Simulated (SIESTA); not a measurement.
Input of a SIESTA 5.4.2 run:

File TePd.fdf:

```
SystemName                      TePd
SystemLabel                     TePd
NumberOfSpecies                 2
NumberOfAtoms                   4
%block ChemicalSpeciesLabel
  1  52 Te
  2  46 Pd
%endblock ChemicalSpeciesLabel

LatticeConstant                 1.0 Ang
%block LatticeVectors
     4.1521000000     0.0000000000     0.0000000000
    -2.0760500000     3.5958240791     0.0000000000
     0.0000000000     0.0000000000     5.6719000000
%endblock LatticeVectors
AtomicCoordinatesFormat         Fractional
%block AtomicCoordinatesAndAtomicSpecies
     0.6666666667     0.3333333333     0.7500000000  1  Te
     0.3333333333     0.6666666667     0.2500000000  1  Te
     0.0000000000     0.0000000000     0.5000000000  2  Pd
     0.0000000000     0.0000000000     0.0000000000  2  Pd
%endblock AtomicCoordinatesAndAtomicSpecies

%block kgrid.MonkhorstPack
    7   0   0  0.0
    0   7   0  0.0
    0   0   5  0.0
%endblock kgrid.MonkhorstPack
XC.Functional                   GGA
XC.Authors                      PBEsol
PAO.BasisSize                   TZDP
PAO.EnergyShift                 0.003 Ry
Mesh.Cutoff                     800 Ry
OccupationFunction              FD
ElectronicTemperature           0.05 eV
MaxSCFIterations                120
SCF.MustConverge                false
SCF.Mixer.Method                Pulay
SCF.Mixer.Weight                0.25
SCF.Mixer.History               8
SCF.DM.Tolerance                5.0e-05
SCF.H.Tolerance                 1.0e-03 eV
WriteForces                     true
Charge.Mulliken                 end
BandLinesScale                  ReciprocalLatticeVectors
%block BandLines
    1    0.000000   0.000000   0.000000  \Gamma
   11    0.500000   0.000000   0.000000  M
    6    0.333333   0.333333   0.000000  K
   13    0.000000   0.000000   0.000000  \Gamma
    7    0.000000   0.000000   0.500000  A
   11    0.500000   0.000000   0.500000  L
    6    0.333333   0.333333   0.500000  H
   13    0.000000   0.000000   0.500000  A
    1    0.500000   0.000000   0.500000  L
    7    0.500000   0.000000   0.000000  M
    1    0.333333   0.333333   0.000000  K
    7    0.333333   0.333333   0.500000  H
%endblock BandLines
%block PAO.PolarizationScheme
  Te non-perturbative
  Pd non-perturbative
%endblock PAO.PolarizationScheme
%block PAO.Basis
  Te 4
  n=5 0 3
    5.613 0.000 0.000
  n=5 1 3
    7.253 0.000 0.000
  n=4 2 2
    3.260 0.000
  n=5 2 2
    7.253 0.000
  Pd 5
  n=4 0 2
    2.827 0.000
  n=5 0 3
    8.651 0.000 0.000
  n=4 1 2
    3.241 0.000
  n=5 1 2
    8.651 0.000
  n=4 2 3
    5.842 0.000 0.000
%endblock PAO.Basis
```

Potentials or basis: PseudoDojo 0.4 standard (PBEsol files), TZDP (energy shift 0.003 Ry; two zetas on semicore shells).

Command:

```bash
$ siesta < TePd.fdf > TePd.out 2>&1
```

What does it give for the pressure?

1.6 GPa.

Estimate the band gap on the k mesh.

none (metal or under the smearing width).

Stress tensor (GPa, compression positive):
```
1.85 0.00 0.00
0.00 1.85 0.00
0.00 0.00 1.04
```

Caveat: spin-orbit coupling is left out, which moves the levels of the heavy elements; the basis of atomic orbitals isn't converged, which shifts pressures, moduli and gaps.

The PBEsol band structure behind this (4 atoms in its input) took 2.7 min of wall time on one thread of Arm Neoverse V2. The host was shared with other jobs.
